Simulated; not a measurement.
C2H6 on a (110) slab of GaP (F-43m (No. 216)), 4 planes, outer planes GaP (top) and GaP (bottom), 1 a cell of 83.9 Å², relaxed and still whole (its atoms last):

```xyz
40
Lattice="7.7016 0.0000 0.0000 0.0000 10.8917 0.0000 0.0000 0.0000 25.7911" Properties=species:S:1:pos:R:3 pbc="T T T"
Ga    1.9254    8.1688    8.0000
Ga    1.9254    2.7229    8.0000
Ga    5.7762    8.1688    8.0000
Ga    5.7762    2.7229    8.0000
P     3.8508    1.3615    8.0000
P     3.8508    6.8073    8.0000
P     0.0000    1.3615    8.0000
P     0.0000    6.8073    8.0000
Ga    3.8508    5.4458    9.9254
Ga    3.8508    0.0000    9.9254
Ga    0.0000    5.4458    9.9254
Ga    0.0000    0.0000    9.9254
P     5.7762    9.5302    9.9254
P     5.7762    4.0844    9.9254
P     1.9254    9.5302    9.9254
P     1.9254    4.0844    9.9254
Ga    5.7744    2.7309   11.9439
Ga    5.7770    8.1794   11.9449
Ga    1.9272    2.7297   11.9426
Ga    1.9249    8.1804   11.9457
P     0.0006    6.8335   11.8608
P    -0.0005    1.3847   11.8683
P     3.8506    6.8331   11.8642
P     3.8510    1.3815   11.8644
Ga   -0.0019   -0.3452   13.4077
Ga    0.0022    5.1059   13.3974
Ga    3.8505   -0.3303   13.4302
Ga    3.8514    5.1052   13.4040
P     1.9248    3.9411   13.9895
P     1.9232    9.3829   13.9925
P     5.7795    3.9446   13.9903
P     5.7762    9.3800   13.9914
C     3.7929    2.4171   17.0882
C     4.0354    1.2061   16.1924
H     2.8347    2.8981   16.8504
H     4.5842    3.1671   16.9539
H     3.7753    2.1271   18.1479
H     3.2458    0.4501   16.3078
H     4.9986    0.7220   16.4024
H     4.0579    1.5314   15.1345
```

The calculation used an electronic-structure code, DFT PBE+D3(BJ), scalar-relativistic, plane waves, PAW. Cutoff 420 eV; k points 2×2×1 on the computed 40-atom cell (Γ-centred); Gaussian smearing, width 0.05 eV; no spin polarisation. A dipole correction removes the field between periodic images along c.

It binds with 0.29 eV a molecule against the clean slab and the free molecule (no zero-point or thermal terms); its shortest contact is H–Ga 2.53 Å. Take first-order desorption with no barrier to adsorption, no reaction on the face and an assumed prefactor of 10^13 s⁻¹.

Task: How long does a molecule stay at 400 K?

Result: τ = ν⁻¹·exp(E/k_BT) with k_BT = 0.0345 eV: E/k_BT = 8.4, so τ ≈ 5×10^-10 s. At about one hit a site a second (10⁻⁶ mbar) the coverage is near τ × 1 s⁻¹, so a layer needs more than atmospheric pressure.

Task: Where does its peak lie in a desorption experiment heated at 1 K/s?

Result: The peak obeys E/(k_B·T_p²) = (ν/β)·exp(−E/k_BT_p). Solving gives T_p ≈ 108 K (E/k_BT_p = 31.2). An error of 0.1 eV in E moves it by about 37 K, and larger molecules have larger prefactors, which lowers it.

Task: Is this physisorption or chemisorption?

Result: The tightest contact, C–Ga 3.17 Å, is 1.60 times the sum of covalent radii, and deformation and lateral interaction add up to +0.01 eV; about 0.02 e cross the plane between them. This is physisorption.

The clean reference is an ideal cut relaxed in this small cell. Real faces with dangling bonds reconstruct or are passivated, and a lower clean face would weaken the binding, shorten τ and lower T_p.

Wall times, where recorded: PBE+D3(BJ) cell relaxation (2 atoms), 2.1 s; PBE+D3(BJ) single point (3 runs, 8 to 40 atoms), 2.4 to 27 s each; PBE+D3(BJ) relaxation (4 runs, 8 to 40 atoms), 14 s to 7 min each. They ran on 4 threads of various AMD EPYC, Arm Neoverse and Intel Xeon processors. Launch command of the longest: `dft run input.yaml --threads 4 --pin off --max-ram 10240MiB --backend cpu --events-out ev --progress --plain --runs-dir out`. The times give a sense of scale, and aren't a controlled comparison. The hosts were shared, so the times are rough. The program was a development build.
